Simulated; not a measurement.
Crystal: HgI2.

```
Hg I
1.0
     2.36680   -3.70415    0.00000
     2.36680    3.70415    0.00000
     0.00000    0.00000   13.94300
Hg I
2 4
Direct
  0.34140 0.65860 0.50390
  0.65860 0.34140 0.00390
  0.59310 0.40690 0.37110
  0.40690 0.59310 0.87110
  0.08940 0.91060 0.63680
  0.91060 0.08940 0.13680
```

Base run:

| Quantity | Value |
| --- | --- |
| Program | unnamed code |
| Functional | r2SCAN |
| Potentials or basis | built-in PAW |
| Cutoff | 500 eV |
| Density cutoff | 2000 eV |
| k mesh | 7 × 7 × 2 |
| Occupations | fermi-dirac, width 0.05 eV |
| Spin | no spin polarisation |

Its results: band gap on the k mesh 2.39 eV, indirect (least direct gap 2.57 eV); pressure 0.9 GPa; largest force 0.157 eV/Å.

Task: The run is repeated on the same cell with these changes: functional from r2SCAN to LDA; cutoff from 500 eV to 420 eV; density cutoff from 2000 eV to 1680 eV. What comes out?

Result: Band gap on the k mesh 1.96 eV, indirect (least direct gap 2.09 eV); pressure -1.4 GPa; largest force 0.127 eV/Å.

r2SCAN gives the wider gap, since meta-GGAs in the generalised Kohn-Sham scheme recover part of the derivative discontinuity.

Caveats: the k mesh misses the band edges, so the gap on the mesh is wider than the one along the path; spin-orbit coupling is left out, which moves the levels of the heavy elements; the PAW data sets come from PBE, with cores solved anew for the run's functional, which leaves a small shift of forces and pressure.

Not every run made on this cell is shown here.

Wall-clock times with 6 atoms in the input: r2SCAN band structure, 3.1 min; LDA band structure, 3.2 min. They ran on one thread of Intel Xeon at 2.3 GHz. Launch command: `dft run input.yaml --threads 1 --pin off --max-ram 3584MiB --backend cpu --events-out ev --progress --plain --runs-dir out`. The times give a sense of scale, and aren't a controlled comparison. The hosts were shared, and the program was a development build.
